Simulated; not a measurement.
# LaPd3S4: the cost of one run

Computed with an electronic-structure code (DFT PBE, scalar-relativistic, plane waves, PAW, unless a step's input says otherwise).

## (1) The starting structure

Symmetry: Pm-3n, No. 223, cubic system. Conventional cell: a = 6.765 Å, b = 6.765 Å, c = 6.765 Å, α = 90.00°, β = 90.00°, γ = 90.00°. La (site symmetry m-3) is surrounded by 8 S at 2.93 Å. Pd (site symmetry -4m2) has 4 S at 2.39 Å as nearest neighbours. S (site symmetry 32) is surrounded by 3 Pd at 2.39 Å and 2 La at 2.93 Å.

Structure file:

```
CELL_PARAMETERS angstrom
6.76503 0.00000 0.00000
0.00000 6.76503 0.00000
0.00000 0.00000 6.76503
ATOMIC_POSITIONS crystal
La 0.50000 0.50000 0.50000
La 0.00000 0.00000 0.00000
Pd 0.75000 0.00000 0.50000
Pd 0.50000 0.75000 0.00000
Pd 0.00000 0.50000 0.75000
Pd 0.00000 0.50000 0.25000
Pd 0.25000 0.00000 0.50000
Pd 0.50000 0.25000 0.00000
S 0.75000 0.25000 0.25000
S 0.25000 0.25000 0.75000
S 0.25000 0.75000 0.25000
S 0.75000 0.75000 0.75000
S 0.25000 0.75000 0.75000
S 0.75000 0.75000 0.25000
S 0.25000 0.25000 0.25000
S 0.75000 0.25000 0.75000
```

The moments start at Pd 2.00 μB.

## (2) First run, at the start cell

File input.yaml:

```yaml
crystal:
  lattice:
    - [6.7650254, 0.0, 0.0]
    - [0.0, 6.7650254, 0.0]
    - [0.0, 0.0, 6.7650254]
  atoms:
    - { symbol: La, position: [0.5, 0.5, 0.5] }
    - { symbol: La, position: [0.0, 0.0, 0.0] }
    - { symbol: Pd, position: [0.75, 0.0, 0.5], spin: 2.0 }
    - { symbol: Pd, position: [0.5, 0.75, 0.0], spin: 2.0 }
    - { symbol: Pd, position: [0.0, 0.5, 0.75], spin: 2.0 }
    - { symbol: Pd, position: [0.0, 0.5, 0.25], spin: 2.0 }
    - { symbol: Pd, position: [0.25, 0.0, 0.5], spin: 2.0 }
    - { symbol: Pd, position: [0.5, 0.25, 0.0], spin: 2.0 }
    - { symbol: S, position: [0.75, 0.25, 0.25] }
    - { symbol: S, position: [0.25, 0.25, 0.75] }
    - { symbol: S, position: [0.25, 0.75, 0.25] }
    - { symbol: S, position: [0.75, 0.75, 0.75] }
    - { symbol: S, position: [0.25, 0.75, 0.75] }
    - { symbol: S, position: [0.75, 0.75, 0.25] }
    - { symbol: S, position: [0.25, 0.25, 0.25] }
    - { symbol: S, position: [0.75, 0.25, 0.75] }
basis:
  ecutwfc: 420
  ecutrho_ratio: 4
kpoints:
  mp_grid: { grid: [6, 6, 6] }
hamiltonian:
  xc: pbe
scf:
  occupations: { method: gaussian, width: 0.05 }
output:
  forces: true
  stress: true
  eigenvalues: true
  populations: true
magnetization:
  spin_polarized: true
```

Launch:

```
$ dft run input.yaml --threads 8 --pin off --max-ram 22528MiB --backend cpu --events-out ev --progress --plain --runs-dir out
```

What time and memory should one allow on 8 threads of Arm Neoverse V2, shared host?

About 21 s, with a peak of 2.3 GiB.
